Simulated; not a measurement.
HgTe: the effect of functional

HgTe:

```
Hg Te
1.0
     0.00000    3.22185    3.22185
     3.22185    0.00000    3.22185
     3.22185    3.22185    0.00000
Hg Te
1 1
Direct
  0.00000 0.00000 0.00000
  0.50000 0.50000 0.50000
```

Measurements of this composition are mostly on another form, of space group No. 216.

The cell isn't the ideal one: volume scaled by 1.04.

Alike in all runs:

```yaml
Program: an electronic-structure code
Task: single point
Potentials_or_basis: all-electron LAPW, scalar-relativistic
Cutoff: 181 eV (chosen from the basis error)
Basis_error_allowed: 0.001 eV/atom
k_mesh: 7 × 7 × 7
Occupations: fermi-dirac, width 0.05 eV
Spin: no spin polarisation
```

Q: One run gave: pressure -7.1 GPa. Which functional did it use?
A. r2SCAN
B. LDA
C. PBEsol

A: C.

```tsv
functional	pressure (GPa)
LDA	-8.4
PBEsol	-7.1
r2SCAN	-5.8
```

Wall-clock times with 2 atoms in the input: LDA single point, 5.3 s; PBEsol single point, 5.8 s; r2SCAN single point, 9.9 s. They ran on one thread of AMD EPYC 7R43 (Zen 3). This isn't a like-for-like benchmark. The hosts were shared with other jobs. The program was a development build.
